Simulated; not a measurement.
Geometry optimisation: input, command and trajectory.

```yaml
crystal:
  lattice:
    - [1.58090606, -4.24111568, 0.0]
    - [1.58090606, 4.24111568, 0.0]
    - [0.0, 0.0, 3.0951265]
  atoms:
    - { symbol: B, position: [0.56102184, 0.43897816, 0.25] }
    - { symbol: B, position: [0.43897816, 0.56102184, 0.75] }
    - { symbol: W, position: [0.85538523, 0.14461477, 0.25] }
    - { symbol: W, position: [0.14461477, 0.85538523, 0.75] }
basis:
  ecutwfc: 420
kpoints:
  mp_grid: { grid: [14, 14, 14] }
hamiltonian:
  xc: pbe
scf:
  occupations: { method: gaussian, width: 0.1 }
output:
  forces: true
  stress: true
  eigenvalues: true
  write_density: true
  write_potential: true
  elf: true
  volumetric_format: npy
relax:
  adjacent_minimum: "off"
  f_tol: 0.005
  max_steps: 80
  cell: { stress_tol: 0.05 }
```

```bash
dft run input.yaml --threads 2 --pin off --max-ram 5120MiB --backend cpu --events-out ev --progress --plain --runs-dir out
```

Level of theory: DFT PBE, scalar-relativistic, plane waves, PAW.

Of 6 frames 6 are shown, positions in Å and forces in eV/Å; the SCF threshold varies from step to step. Steps run on the plane waves of an earlier cell, with a Pulay correction in the pressure. The basis is chosen afresh for the last frame, the zero of the energies, and at times for earlier ones too; energy and pressure step there, also at an unchanged geometry.

```xyz
4
Lattice="1.5809 -4.2411 0.0000 1.5809 4.2411 0.0000 0.0000 0.0000 3.0951" Properties=species:S:1:pos:R:3:forces:R:3 pbc="T T T" step=1 free_energy_over_end_meV_per_atom=1.42 pressure_GPa=3.84
B     1.5809   -0.5176    0.7738    0.0000   -0.0026    0.0000
B     1.5809    0.5176    2.3213    0.0000    0.0026    0.0000
W     1.5809   -3.0145    0.7738    0.0000    0.0167    0.0000
W     1.5809    3.0145    2.3213    0.0000   -0.0167    0.0000
4
Lattice="1.5967 -4.2716 0.0000 1.5967 4.2716 0.0000 0.0000 0.0000 3.1044" Properties=species:S:1:pos:R:3:forces:R:3 pbc="T T T" step=2 free_energy_over_end_meV_per_atom=1.48 pressure_GPa=-2.88
B     1.5967   -0.5184    0.7761    0.0000   -0.0390    0.0000
B     1.5967    0.5184    2.3283    0.0000    0.0390    0.0000
W     1.5967   -3.0438    0.7761    0.0000    0.1636    0.0000
W     1.5967    3.0438    2.3283    0.0000   -0.1636    0.0000
4
Lattice="1.5891 -4.2575 0.0000 1.5891 4.2575 0.0000 0.0000 0.0000 3.1013" Properties=species:S:1:pos:R:3:forces:R:3 pbc="T T T" step=3 free_energy_over_end_meV_per_atom=0.14 pressure_GPa=0.01
B     1.5891   -0.5180    0.7753    0.0000   -0.0163    0.0000
B     1.5891    0.5180    2.3260    0.0000    0.0163    0.0000
W     1.5891   -3.0276    0.7753    0.0000    0.0293    0.0000
W     1.5891    3.0276    2.3260    0.0000   -0.0293    0.0000
4
Lattice="1.5899 -4.2547 0.0000 1.5899 4.2547 0.0000 0.0000 0.0000 3.1016" Properties=species:S:1:pos:R:3:forces:R:3 pbc="T T T" step=4 free_energy_over_end_meV_per_atom=0.12 pressure_GPa=0.01
B     1.5899   -0.5188    0.7754    0.0000   -0.0011    0.0000
B     1.5899    0.5188    2.3262    0.0000    0.0011    0.0000
W     1.5899   -3.0245    0.7754    0.0000   -0.0029    0.0000
W     1.5899    3.0245    2.3262    0.0000    0.0029    0.0000
4
Lattice="1.5897 -4.2547 0.0000 1.5897 4.2547 0.0000 0.0000 0.0000 3.1022" Properties=species:S:1:pos:R:3:forces:R:3 pbc="T T T" step=5 free_energy_over_end_meV_per_atom=0.12 pressure_GPa=-0.01
B     1.5897   -0.5190    0.7756    0.0000    0.0008    0.0000
B     1.5897    0.5190    2.3267    0.0000   -0.0008    0.0000
W     1.5897   -3.0246    0.7756    0.0000   -0.0018    0.0000
W     1.5897    3.0246    2.3267    0.0000    0.0018    0.0000
4
Lattice="1.5897 -4.2547 0.0000 1.5897 4.2547 0.0000 0.0000 0.0000 3.1022" Properties=species:S:1:pos:R:3:forces:R:3 pbc="T T T" step=6 free_energy_over_end_meV_per_atom=0.00 pressure_GPa=0.00
B     1.5897   -0.5190    0.7756    0.0000    0.0010    0.0000
B     1.5897    0.5190    2.3267    0.0000   -0.0010    0.0000
W     1.5897   -3.0246    0.7756    0.0000   -0.0019    0.0000
W     1.5897    3.0246    2.3267    0.0000    0.0019    0.0000
```

Time: 35 s on 2 threads of Intel(R) Xeon(R) 6975P-C (Granite Rapids), on a shared host, peak memory 0.68 GiB.

Spin–orbit coupling is left out, which can shift energies with elements as heavy as these.